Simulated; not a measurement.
Input and command of a plane-wave DFT calculation:

```yaml
crystal:
  lattice:
    - [2.997509, 0.0, 0.0]
    - [0.0, 2.997509, 0.0]
    - [0.0, 0.0, 2.997509]
  atoms:
    - { symbol: Al, position: [0.0, -0.1000831023, -0.0500415512] }
    - { symbol: Cu, position: [0.5, 0.5, 0.5] }
basis:
  ecutwfc: 500
kpoints:
  mp_grid: { grid: [16, 16, 16] }
hamiltonian:
  xc: r2scan
scf:
  occupations: { method: gaussian, width: 0.15 }
output:
  forces: true
  stress: true
  eigenvalues: true
```

```bash
dft run input.yaml --threads 1 --pin off --max-ram 2560MiB --backend cpu --events-out ev --progress --plain --runs-dir out
```

Processor: Arm Neoverse V2, 1 thread, on a host shared with other jobs.

**Question.** How long does it run, and how much memory does it take?

**Answer.** About 91 s on 1 thread of Arm Neoverse V2, with other jobs on the host, peak memory 0.94 GiB. It solves 15 bands at 1170 k points (the mesh reduced by symmetry) with about 691 plane waves, in 8 SCF iterations.
